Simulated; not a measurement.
## Self-consistent states of CrAgO2 (R-3m)

Computed with an electronic-structure code (plane waves, PAW): r²SCAN+U, U_eff = 4.0 eV (Dudarev form) on Cr d, fully localised double counting, scalar-relativistic datasets, 500 eV, PAW set soft_2 (made for PBE), 7×7×7 mesh, Gaussian smearing of 0.05 eV.

```
CELL_PARAMETERS angstrom
1.49250 0.86170 6.17000
-1.49250 -0.86170 12.34000
0.00000 -3.44678 12.34000
ATOMIC_POSITIONS crystal
Cr 0.50000 0.50000 0.00000
Ag 0.00000 0.00000 0.00000
O 0.11190 0.11190 0.00000
O 0.88810 0.88810 0.00000
Cr 0.50000 0.50000 0.50000
Ag 0.00000 0.00000 0.50000
O 0.11190 0.11190 0.50000
O 0.88810 0.88810 0.50000
```

The structure is that of a cell as deposited in COD, unrelaxed. The cell shown is twice the primitive one.

Cell and atoms stay fixed, and the cell was started in 11 ways, of which 2 didn't converge and are left out, without spin–orbit coupling. The starts were built for 3 d electrons on Cr, a formal count that the converged states needn't keep. Starting moments of the plain starts: Cr1 3.00; Cr5 -3.00 μB (atoms counted from 1).

Energies count from the lowest free state found. A natural orbital (eigenvector of a shell's occupation matrix) is counted as filled above 0.75 (0.9 in a metal) and as partly filled from 0.35 up to that; ↑ and ↓ are the spin channels.

| state | reached from | ΔE (meV/atom) | gap (eV) | P (GPa) | cell spin moment (μB) | site spin moments (μB) | shell filling | Hubbard energy (eV/cell) | flags |
| --- | --- | --- | --- | --- | --- | --- | --- | --- | --- |
| 1 | random orbitals: single harmonics, high spin (draw 6); from atoms, default search; from atoms, symmetry kept, no search; 6 more | 0.0 | 2.50 | 2.9 | 0.00 | Cr 2.50, -2.50 | Cr 3↑ 0↓, 4.21 e; Cr 0↑ 3↓, 4.21 e | 4.03 | – |

The lowest free state (state 1) has 3 d electrons in filled orbitals, 3 of them unpaired, the high-spin filling, a gap of 2.50 eV. Its natural occupations are Cr1 spin up: 0.30 0.31 0.98 0.98 0.99; Cr1 spin down: 0.06 0.07 0.07 0.22 0.23; Cr5 spin up: 0.06 0.07 0.07 0.22 0.23; Cr5 spin down: 0.30 0.31 0.98 0.98 0.99. Since all bands are wholly filled or empty, the fractional occupations (0.22, 0.23, 0.30, 0.31) come from mixing of the shell with the neighbours' orbitals (covalency), not from partly filled bands. The Hubbard potential on a natural orbital is U(½ − λ), so on Cr1 an orbital at λ = 0.98 is pushed 2.7 eV below one at λ = 0.31 of the same spin (U × 0.68). The gap is 2.50 eV; it is smaller, since bands have width and a band edge can belong to other orbitals than these. The crystal field splits d orbitals too, which this count leaves out.

All 9 free starts end within 3 meV/atom of the lowest, but the starts that were left out might have ended elsewhere.

In the run started from «from atoms, default search» the program noted another magnetic order, which wasn't followed up.

Opposed moments on the two ions of this cell turn 4 of the 6 nearest magnetic neighbours at 2.98 Å against each other; some of these neighbours are also nearest neighbours of each other, so no collinear order can turn them all.

In the lowest free state the fixed cell carries a pressure of 2.9 GPa (the cell is smaller than this level of theory would relax to) and forces up to 0.22 eV/Å; relaxing would change energies and could change the order of close states.

Other starts might reach a lower state still. Spin–orbit coupling is left out. U wasn't fitted or computed for this material, so the results show what this U gives and needn't match the real solid. A gap on the mesh alone may shrink between mesh points. Site moments are integrated in small spheres and here fall short of the shell's N↑ − N↓.

Timing: 9 timed runs behind this (inputs of 8 atoms) needed 18 s to 5.4 min of wall time each (median 58 s), on 8 threads of Arm Neoverse V2. Launch command: `dft run input.yaml --threads 8 --pin off --max-ram 12288MiB --backend cpu --events-out ev --progress --plain --runs-dir out`. The hosts were shared with other jobs. The program was a development build.
